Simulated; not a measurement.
**Energy ranking of Ti2Ga structures**

Theory: DFT r2SCAN, scalar-relativistic, plane waves, PAW. All cells share a 500 eV cutoff and Γ-centred k meshes spaced at most 0.3 Å⁻¹ (0.19 for metals, 2π included).

These are static lattice energies at zero pressure. Only the structures computed here compete, so a lower one can exist. For metals, differences of a few meV/atom aren't resolved. No run is spin-polarised.

```json
{"#": "1", "started from": "database cell", "space group": "P6_3/mmc (No. 194)", "atoms": "6", "V (Å³/atom)": "16.0", "ΔE (meV/atom)": "0", "gap on mesh (eV)": "0.00"}
{"#": "2", "started from": "cubic Laves (C15) type", "space group": "Fd-3m (No. 227)", "atoms": "6", "V (Å³/atom)": "16.9", "ΔE (meV/atom)": "639", "gap on mesh (eV)": "0.00"}
```

The lowest structure: Space group P6_3/mmc (No. 194), hexagonal, a = 4.502 Å, c = 5.456 Å. Around Ti on Wyckoff site d (2 atoms of the primitive cell) lie 5 Ga at 2.60–2.73 Å and 6 Ti at 2.94 Å; around Ti on Wyckoff site a (2 atoms of the primitive cell) lie 2 Ti at 2.73 Å, 6 Ga at 2.94 Å and 6 Ti at 2.94 Å; Ga has 5 Ti at 2.60–2.73 Å and 6 Ti at 2.94 Å. Its energy against the elements is -0.45 eV/atom. The zero of energy is the lowest elemental structures computed at the same level; no fitted shifts are applied.

```cif
data_structure
_symmetry_space_group_name_H-M 'P6_3/mmc'
_symmetry_Int_Tables_number 194
_cell_length_a 4.5016
_cell_length_b 4.5016
_cell_length_c 5.4559
_cell_angle_alpha 90.000
_cell_angle_beta 90.000
_cell_angle_gamma 120.000
_cell_volume 95.75
loop_
_atom_site_label
_atom_site_type_symbol
_atom_site_symmetry_multiplicity
_atom_site_Wyckoff_symbol
_atom_site_fract_x
_atom_site_fract_y
_atom_site_fract_z
_atom_site_occupancy
Ti1 Ti 2 d 0.33333 0.66667 0.75000 1
Ti2 Ti 2 a 0.00000 0.00000 0.00000 1
Ga1 Ga 2 c 0.33333 0.66667 0.25000 1
```

The second: Space group Fd-3m (No. 227), cubic, a = 7.395 Å. Ti has 6 Ti at 2.61 Å and 6 Ga at 3.07 Å; Ga has 12 Ti at 3.07 Å and 4 Ga at 3.20 Å.

Cost: 7 of the runs behind this (inputs of 2 to 6 atoms) took 15 s to 7.7 min of wall time each (median 48 s), on 1 to 4 threads of various Arm Neoverse and Intel Xeon processors (where recorded). Some hosts were shared with other jobs. The program was a development build.
